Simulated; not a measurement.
Theory: DFT PBE, scalar-relativistic, plane waves, PAW. Settings: cutoff 420 eV, Γ-centred meshes spaced at most about 0.3 Å⁻¹, and about 0.25 Å⁻¹ or finer for metals (2π included), Gaussian smearing. No spin polarisation.

All energies are static (0 K, no zero-point motion).

Question: Order these relaxed structures of SnP₃ by energy, lowest first, with the energy over the lowest of them.
A.

```
Sn P
1.0
     5.26150    0.00000    0.00000
     0.00000    5.26150    0.00000
     0.00000    0.00000    5.26150
Sn P
2 6
Direct
  0.00000 0.00000 0.00000
  0.50000 0.50000 0.50000
  0.00000 0.50000 0.25000
  0.00000 0.50000 0.75000
  0.25000 0.00000 0.50000
  0.75000 0.00000 0.50000
  0.50000 0.75000 0.00000
  0.50000 0.25000 0.00000
```

B.

```
Sn P
1.0
     4.17286    0.00000    0.00000
     0.00000    4.17286    0.00000
     0.00000    0.00000    4.17286
Sn P
1 3
Direct
  0.00000 0.00000 0.00000
  0.00000 0.50000 0.50000
  0.50000 0.00000 0.50000
  0.50000 0.50000 0.00000
```

Answer: B (0 meV/atom), A (43 meV/atom). Forms: B Cu3Au (L1_2) type, Pm-3m; A A15 type, Pm-3n. Counting P atoms around Sn (those within 1.25 times the shortest such distance or 1.15 times the sum of covalent radii, 1.27 where that leaves under three; the shortest distance is added where it exceeds 1.18 times the sum of covalent radii): B has Sn 12 from 3.0 Å; A has Sn 12 from 2.9 Å. Both come from invented guesses. The lowest form computed isn't among them: it has space group R-3m (No. 166), 21.6 Å³/atom, is reached from a cell as deposited in COD and lies 0.74 eV/atom below the best shown. Even the lowest of the cells shown lies +0.70 eV/atom against the elements.

In Pm-3m an odd number of electrons in the primitive cell allows no gap without spin; a larger cell or a magnetic state could open one. Cells relaxed within their symmetry can be saddle points. Some candidate types were left out of the draw beforehand, so a known form may be missing.
